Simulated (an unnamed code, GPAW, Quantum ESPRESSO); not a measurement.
## SnAs: 3 runs at one level of theory

```
CELL_PARAMETERS angstrom
0.00000 2.84050 2.84050
2.84050 0.00000 2.84050
2.84050 2.84050 0.00000
ATOMIC_POSITIONS crystal
Sn 0.00000 0.00000 0.00000
As 0.50000 0.50000 0.50000
```

Alike in all runs: task band structure; functional PBEsol; k mesh 8 × 8 × 8; occupations fermi-dirac, width 0.05 eV; no spin polarisation; no spin-orbit coupling. Pressure is positive in compression and, in plane waves, holds the error of the finite cutoff.

| program and potentials | plane-wave cutoff (eV) | notes | pressure (GPa) |
| --- | --- | --- | --- |
| Quantum ESPRESSO, PseudoDojo 0.4.1 SR PBEsol standard | 1143 | 14.5 valence electrons an atom on average | 1.50 |
| unnamed code, all-electron LAPW, scalar-relativistic | - | - | 1.37 |
| GPAW, PAW data sets generated for this functional | 600 | 9.5 valence electrons an atom on average | 1.18 |

The pressure spans 1.18 (GPAW, PAW data sets generated for this functional) to 1.50 GPa (Quantum ESPRESSO, PseudoDojo 0.4.1 SR PBEsol standard), with all-electron results at 1.37.

The functional is the same throughout but for its coding, so the spread measures potentials, basis and numerics; runs on potential files found faulty are left out.

Hardware: 3 runs behind this (inputs of 2 atoms), each on one thread of Arm Neoverse V1 or Intel Xeon Platinum 8488C (Sapphire Rapids). The unnamed code was a development build. Quantum ESPRESSO was version 7.5.
